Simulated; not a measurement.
Structure: CsBrF6 (started from an entry of an open crystallographic database), at its r2SCAN minimum. The symmetry is R-3 (No. 148, trigonal); conventional cell a = 7.874 Å, c = 7.996 Å, 17.89 Å³ an atom. Around Cs lie 12 F at 3.13–3.27 Å; around Br lie 6 F at 1.88 Å; around F lie 1 Br at 1.88 Å and 2 Cs at 3.13–3.27 Å.

```cif
data_structure
_symmetry_space_group_name_H-M 'R-3:H'
_symmetry_Int_Tables_number 148
_cell_length_a 7.8742
_cell_length_b 7.8742
_cell_length_c 7.9957
_cell_angle_alpha 90.000
_cell_angle_beta 90.000
_cell_angle_gamma 120.000
_cell_volume 429.34
loop_
_atom_site_label
_atom_site_type_symbol
_atom_site_symmetry_multiplicity
_atom_site_Wyckoff_symbol
_atom_site_fract_x
_atom_site_fract_y
_atom_site_fract_z
_atom_site_occupancy
Cs1 Cs 3 b 0.00000 0.00000 0.50000 1
Br1 Br 3 a 0.00000 0.00000 0.00000 1
F1 F 18 f 0.54741 0.82919 0.52878 1
```

3 runs of the program on this cell differ in the functional (and in the settings that go with it). Levels are in eV from each run's valence top; v1 is the last filled band, c1 the first empty one.

Run A, mean stress -1.0 GPa (compression positive):
```
point     v2     v1    c1    c2
    Γ  -2.26  -0.28  6.24  6.24
    L  -2.19   0.00  6.02  6.08
    T  -2.25  -0.08  6.22  6.28
   P₀  -2.24  -0.06  6.21  6.23
    F  -2.24  -0.08  6.14  6.27
```

Run B, mean stress -3.4 GPa (compression positive):
```
point     v2     v1    c1    c2
    Γ  -2.88  -0.29  7.56  7.56
    L  -2.79   0.00  7.32  7.39
    T  -2.86  -0.09  7.54  7.59
   P₀  -2.84  -0.07  7.53  7.55
    F  -2.86  -0.09  7.45  7.58
```

Run C, mean stress 0.0 GPa (compression positive):
```
point     v2     v1    c1    c2
    Γ  -1.66  -0.26  4.52  4.52
    L  -1.61   0.00  4.33  4.39
    T  -1.65  -0.07  4.52  4.56
   P₀  -1.65  -0.05  4.52  4.52
    F  -1.65  -0.07  4.44  4.54
```

Q: Match the runs to r2SCAN, DDH-PBE0, PBE0.

A: A is PBE0, B is DDH-PBE0, C is r2SCAN. In order of the gap: r2SCAN 4.33, PBE0 6.02, DDH-PBE0 7.32 eV. The stress vanishes for r2SCAN, which relaxed the cell.

No spin polarisation and no zero-point or thermal motion.

Spin-orbit coupling is left out.

The stress of a hybrid is loosely converged in these runs.

The meshes of the hybrids are coarse, so their gaps aren't converged to the digits shown.

Cost: 7 timed runs behind this (inputs of 8 atoms) took 7.4 s to 3.5 min of wall time each (median 55 s), on 4 threads of Intel Xeon Platinum 8259CL (Skylake/Cascade Lake). Of these: PBE band structure, 7.4 s; r2SCAN single point, 13 s; PBE relaxation, 32 s; r2SCAN relaxation, 65 s; PBE0 single point, 3.1 min. Launch command: `dft run input.yaml --threads 4 --pin off --max-ram 7372MiB --backend cpu --events-out ev --progress --plain --runs-dir out`. Each time covers all that its run computed. The hosts were shared, and the program was a development build.
